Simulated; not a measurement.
## PbO2: the effect of functional

PbO2:

```xyz
3
Lattice="0.0000 2.6839 2.6839 2.6839 0.0000 2.6839 2.6839 2.6839 0.0000" Properties=species:S:1:pos:R:3 pbc="T T T"
Pb    0.0000    0.0000    0.0000
O     4.0258    4.0258    4.0258
O     1.3419    1.3419    1.3419
```

The cell comes from a database or a generator and needn't be the stable form of this composition.

The cell isn't the ideal one: volume scaled by 0.98.

Alike in all runs:

| Item | Value |
| --- | --- |
| Program | unnamed code |
| Task | single point |
| Potentials or basis | all-electron LAPW, scalar-relativistic |
| Cutoff | 295 eV (chosen from the basis error) |
| Basis error allowed | 0.002 eV/atom |
| k mesh | 9 × 9 × 9 |
| Occupations | fermi-dirac, width 0.05 eV |
| Spin | no spin polarisation |

**Question.** One run gave: pressure -3.0 GPa. Which functional did it use?
A. PBEsol
B. r2SCAN
C. LDA

**Answer.** A.

| functional | pressure (GPa) |
| --- | --- |
| LDA | -7.5 |
| PBEsol | -3.0 |
| r2SCAN | -4.0 |

Time and hardware: 3 timed runs behind this (inputs of 3 atoms) took 7.2 to 8.8 s of wall time each, on 2 threads of Intel Xeon Platinum 8259CL (Skylake/Cascade Lake). The hosts were shared, so the times are rough. The program was a development build.
